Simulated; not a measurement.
# LuC2 under changes of volume

One of the cells (13.470 Å³/atom); the others are scaled copies at fixed shape and fractional positions:

```
CELL_PARAMETERS angstrom
-1.77805 2.33675 2.43151
1.77805 -2.33675 2.43151
1.77805 2.33675 -2.43151
ATOMIC_POSITIONS crystal
Lu 0.00000 0.00000 0.00000
C 0.35979 0.50000 0.85979
C 0.64021 0.50000 0.14022
```

The cell comes from a database or a generator and needn't be the stable form of this composition.

* Program: an electronic-structure code
* Functional: PBE
* Potentials or basis: built-in PAW
* Cutoff: 420 eV (not typed: the program's choice for these potentials)
* k mesh: 9 × 9 × 9
* Occupations: fermi-dirac, width 0.05 eV
* Spin: no spin polarisation

| volume (Å³/atom) | energy over the lowest point (meV/atom) | pressure (GPa) | largest force (eV/Å) |
| --- | --- | --- | --- |
| 12.662 | 24.05 | 10.2 | 1.139 |
| 12.931 | 10.13 | 6.4 | 0.662 |
| 13.201 | 2.31 | 3.0 | 0.215 |
| 13.470 | 0.00 | -0.2 | 0.202 |
| 13.739 | ? | ? | ? |
| 14.009 | 9.98 | -5.6 | 0.959 |
| 14.278 | 21.37 | -7.9 | 1.301 |

**Question.** What does the run at 13.739 Å³/atom give?

**Answer.** Energy over the lowest point 2.71 meV/atom; pressure -3.0 GPa; largest force 0.593 eV/Å.

Worked out: A Birch-Murnaghan fit of order 3 (a polynomial in V^(-2/3)) to the other rows has its minimum at 13.45 Å³/atom with B0 = V·E''(V) = 150 GPa and B' = 3.8 at fixed shape and positions, which overstates the stiffness. It gives 2.71 meV/atom at 13.739 Å³/atom, against the run's 2.71, and -dE/dV = -3.0 GPa, against -3.0.

Energies are extrapolated to zero smearing.

Caveats: forces of over 1 eV/Å show positions far from the minimum, so gaps and moduli don't describe the material at rest (some runs).

Run times: 7 timed runs behind this (PBE single point; inputs of 3 atoms) needed 2.9 to 4.2 s of wall time each (median 3.4 s), on 2 threads of Arm Neoverse V2. Launch command: `dft run input.yaml --threads 2 --pin off --max-ram 5120MiB --backend cpu --events-out ev --progress --plain --runs-dir out`. The hosts were shared, so the times are rough. The program was a development build.
